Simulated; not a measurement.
# Si17GeN24: the cost of one run

Program: an electronic-structure code. Level of theory: DFT, PBE, plane-wave PAW, default files, scalar-relativistic, as far as a step names no other. These are calculated values, not measurements.

1 further run of the same task is left out (it didn't finish).

## Step 1: The system as given

Symmetry: Pm, No. 6, monoclinic system. Conventional cell: a = 7.604 Å, b = 8.719 Å, c = 7.604 Å, α = 90.00°, β = 120.00°, γ = 90.00°. Around Ge (site symmetry m) lie 4 N at 1.73 to 1.74 Å. Si (site symmetry 1) is surrounded by 4 N at 1.73 to 1.74 Å. Si (site symmetry m) is surrounded by 4 N at 1.73 to 1.74 Å. Only part of the 28 independent sites is listed.

As a file:

```cif
data_structure
_symmetry_space_group_name_H-M 'P 1'
_symmetry_Int_Tables_number 1
_cell_length_a 7.6044
_cell_length_b 7.6044
_cell_length_c 8.7189
_cell_angle_alpha 90.000
_cell_angle_beta 90.000
_cell_angle_gamma 120.000
_cell_volume 436.64
loop_
_atom_site_label
_atom_site_type_symbol
_atom_site_fract_x
_atom_site_fract_y
_atom_site_fract_z
_atom_site_occupancy
Ge1 Ge 0.76848 0.17456 0.08333 1
Si1 Si 0.76848 0.17456 0.41667 1
Si2 Si 0.76848 0.17456 0.75000 1
Si3 Si 0.59392 0.76848 0.25000 1
Si4 Si 0.59392 0.76848 0.58333 1
Si5 Si 0.59392 0.76848 0.91667 1
Si6 Si 0.82544 0.59392 0.08333 1
Si7 Si 0.82544 0.59392 0.41667 1
Si8 Si 0.82544 0.59392 0.75000 1
Si9 Si 0.23152 0.82544 0.25000 1
Si10 Si 0.23152 0.82544 0.58333 1
Si11 Si 0.23152 0.82544 0.91667 1
Si12 Si 0.40608 0.23152 0.08333 1
Si13 Si 0.40608 0.23152 0.41667 1
Si14 Si 0.40608 0.23152 0.75000 1
Si15 Si 0.17456 0.40608 0.25000 1
Si16 Si 0.17456 0.40608 0.58333 1
Si17 Si 0.17456 0.40608 0.91667 1
N1 N 0.03050 0.33024 0.08333 1
N2 N 0.03050 0.33024 0.41667 1
N3 N 0.03050 0.33024 0.75000 1
N4 N 0.70026 0.03050 0.25000 1
N5 N 0.70026 0.03050 0.58333 1
N6 N 0.70026 0.03050 0.91667 1
N7 N 0.66976 0.70026 0.08333 1
N8 N 0.66976 0.70026 0.41667 1
N9 N 0.66976 0.70026 0.75000 1
N10 N 0.96950 0.66976 0.25000 1
N11 N 0.96950 0.66976 0.58333 1
N12 N 0.96950 0.66976 0.91667 1
N13 N 0.29974 0.96950 0.08333 1
N14 N 0.29974 0.96950 0.41667 1
N15 N 0.29974 0.96950 0.75000 1
N16 N 0.33024 0.29974 0.25000 1
N17 N 0.33024 0.29974 0.58333 1
N18 N 0.33024 0.29974 0.91667 1
N19 N 0.66667 0.33333 0.08333 1
N20 N 0.66667 0.33333 0.41667 1
N21 N 0.66667 0.33333 0.75000 1
N22 N 0.33333 0.66667 0.25000 1
N23 N 0.33333 0.66667 0.58333 1
N24 N 0.33333 0.66667 0.91667 1
```

Atom 1 of the input is the impurity.

## Step 2: Gradients at the starting positions

input.yaml reads:

```yaml
crystal:
  lattice:
    - [7.6044, 0.0, 0.0]
    - [-3.8022, 6.5856035805, 0.0]
    - [0.0, 0.0, 8.7189]
  atoms:
    - { symbol: Ge, position: [0.768477, 0.174557, 0.0833333333] }
    - { symbol: Si, position: [0.768477, 0.174557, 0.4166666667] }
    - { symbol: Si, position: [0.768477, 0.174557, 0.75] }
    - { symbol: Si, position: [0.59392, 0.768477, 0.25] }
    - { symbol: Si, position: [0.59392, 0.768477, 0.5833333333] }
    - { symbol: Si, position: [0.59392, 0.768477, 0.9166666667] }
    - { symbol: Si, position: [0.825443, 0.59392, 0.0833333333] }
    - { symbol: Si, position: [0.825443, 0.59392, 0.4166666667] }
    - { symbol: Si, position: [0.825443, 0.59392, 0.75] }
    - { symbol: Si, position: [0.231523, 0.825443, 0.25] }
    - { symbol: Si, position: [0.231523, 0.825443, 0.5833333333] }
    - { symbol: Si, position: [0.231523, 0.825443, 0.9166666667] }
    - { symbol: Si, position: [0.40608, 0.231523, 0.0833333333] }
    - { symbol: Si, position: [0.40608, 0.231523, 0.4166666667] }
    - { symbol: Si, position: [0.40608, 0.231523, 0.75] }
    - { symbol: Si, position: [0.174557, 0.40608, 0.25] }
    - { symbol: Si, position: [0.174557, 0.40608, 0.5833333333] }
    - { symbol: Si, position: [0.174557, 0.40608, 0.9166666667] }
    - { symbol: "N", position: [0.0305, 0.33024, 0.0833333333] }
    - { symbol: "N", position: [0.0305, 0.33024, 0.4166666667] }
    - { symbol: "N", position: [0.0305, 0.33024, 0.75] }
    - { symbol: "N", position: [0.70026, 0.0305, 0.25] }
    - { symbol: "N", position: [0.70026, 0.0305, 0.5833333333] }
    - { symbol: "N", position: [0.70026, 0.0305, 0.9166666667] }
    - { symbol: "N", position: [0.66976, 0.70026, 0.0833333333] }
    - { symbol: "N", position: [0.66976, 0.70026, 0.4166666667] }
    - { symbol: "N", position: [0.66976, 0.70026, 0.75] }
    - { symbol: "N", position: [0.9695, 0.66976, 0.25] }
    - { symbol: "N", position: [0.9695, 0.66976, 0.5833333333] }
    - { symbol: "N", position: [0.9695, 0.66976, 0.9166666667] }
    - { symbol: "N", position: [0.29974, 0.9695, 0.0833333333] }
    - { symbol: "N", position: [0.29974, 0.9695, 0.4166666667] }
    - { symbol: "N", position: [0.29974, 0.9695, 0.75] }
    - { symbol: "N", position: [0.33024, 0.29974, 0.25] }
    - { symbol: "N", position: [0.33024, 0.29974, 0.5833333333] }
    - { symbol: "N", position: [0.33024, 0.29974, 0.9166666667] }
    - { symbol: "N", position: [0.6666666667, 0.3333333333, 0.0833333333] }
    - { symbol: "N", position: [0.6666666667, 0.3333333333, 0.4166666667] }
    - { symbol: "N", position: [0.6666666667, 0.3333333333, 0.75] }
    - { symbol: "N", position: [0.3333333333, 0.6666666667, 0.25] }
    - { symbol: "N", position: [0.3333333333, 0.6666666667, 0.5833333333] }
    - { symbol: "N", position: [0.3333333333, 0.6666666667, 0.9166666667] }
kpoints:
  mp_grid: { grid: [3, 3, 2] }
scf:
  occupations: { method: fermi_dirac, width: 0.01 }
hamiltonian:
  xc: pbe
  pseudopotentials: { kind: paw }
output:
  forces: true
  stress: true
  populations: true
  efg:
    quadrupole_moments_barn: { Ge: -0.196, "N": 0.02044 }
    contact_densities: true
```

On the command line:

```console
$ dft run input.yaml --threads 1 --pin off --max-ram 3072MiB --backend cpu --events-out ev --progress --plain --runs-dir out
```

What time and memory should one allow on 1 thread of Arm Neoverse V1, shared host?

About 2 min, with a peak of 1 GiB.
